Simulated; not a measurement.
A series in volume scale on PbSe

All results are calculated. Free energy against uniform scaling of the volume at fixed shape and fractions; periodic cell, basis, potentials, k mesh and filling as listed.

The cell before it is scaled or strained (space group Cmcm, No. 63):
```
PbSe
1.0
      2.1620    -6.1543     0.0000
      2.1620     6.1543     0.0000
      0.0000     0.0000     4.4653
Pb Se
2 2
Direct
  0.63176 0.36824 0.75000
  0.36824 0.63176 0.25000
  0.86129 0.13871 0.75000
  0.13871 0.86129 0.25000
```

Settings of every row: functional PBEsol; dispersion none; potentials PAW; wave cutoff 462.59 eV; density cutoff 1850.4 eV; k mesh 6x6x4; k shift 0x0x0; occupations fixed; smearing width 0 eV; spin none.

Limits: no spin-orbit coupling, which can matter with elements this heavy; the cell comes from a prototype or a list of computed structures and needn't be the stable phase.

```
row  volume scale  V (Å³/atom)  energy above lowest point (meV/atom)
  1        0.9406       27.942                                     0
  2        0.9703       28.824                                   0.6
  3             1       29.707                                   9.3
  4        1.0297       30.589                                     ?
  5        1.0594       31.471                                  46.1
```

Question: what energy above lowest point should row 4 give?

Worked fit of energy above lowest point. Take u = (V_r/V)^(2/3) − 1 with V_r = 29.266 Å³ an atom, which is twice the finite (Eulerian) strain; such expansions in the strain, on which the Birch-Murnaghan equation of state is built, carry the rest volume and the bulk modulus. The shown rows have u = 0.03134, 0.0102, -0.00992, -0.04727. Least squares give energy above lowest point = 4.03 − 432.4 × u + 9680 × u² meV/atom; a straight line predicts inner rows, each left out in turn, worse (root mean square 9.4 against 0.061 meV/atom). All shown rows lie on it to the printed digit. Its lowest point lies at u = 0.0223, or V = 28.31 Å³ an atom, and the curvature there gives the bulk modulus at fixed shape and fractions, B = (4/9)(1 + u)² E″(u)/V = 50.9 GPa. Letting shape and atoms relax would as a rule lower it, by much in layered, chain or molecular crystals. The withheld row has u = -0.02905, so the fit gives 4.03 − 432.4 × (-0.02905) + 9680 × (-0.02905)² = 24.8 meV/atom.

The calculation gave 24.8 meV/atom. The fit meets it to the printed digit.

Cost: 5 timed runs behind this (inputs of 4 atoms) needed 6 to 6.9 s of wall time each (median 6.4 s), on one thread of Arm Neoverse V2. The hosts were shared with other jobs. The program was a development build.
